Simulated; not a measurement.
# ZrSc: strain energy, fitted

ZrSc, P-6m2, a = 3.267 Å, c = 5.146 Å. The structure is a Materials Project entry; whether it is the stable form wasn't checked. The program: PBE, PAW, 420 eV, Γ-centred 15×15×8 mesh on 2 atoms, Gaussian smearing 0.10 eV; no spin polarisation. Series: uniaxial strain along a, with b, c and atoms relaxed; x is the strain in per cent. y is the free energy over the unstrained cell, V0 = 23.792 Å³/atom.

```
x (%) y (meV/atom)
 -3.0             ?
 -2.0          3.09
 -1.0          0.75
  0.0          0.00
  1.0          0.80
  2.0          3.08
  3.0          6.77
```

Fit y = c2 x² + c3 x³ to the other rows, turn c2 into a modulus, and predict the missing energy.

Least squares on the rows shown. y = 0.7666 x² − 0.004089 x³. In eV per unit strain² c2 is 7.666; this is Young's modulus along the axis (E = ½ Y V0 ε²): 2 × 7.666 × 160.2 / (23.792) = 103 GPa. At x = -3.0 the fit asked for gives 7.01 meV/atom. The run gave 7.03 meV/atom, so the fit is 0.02 meV/atom too low, within the rms miss on the fitted rows (0.03 meV/atom).

Wall-clock times with 2 atoms in the input, where recorded: PBE single point, 9.7 s; PBE cell relaxation (6 runs), 48 to 86 s each. They ran on one thread (processor not recorded). This isn't a like-for-like benchmark. The program was a development build.
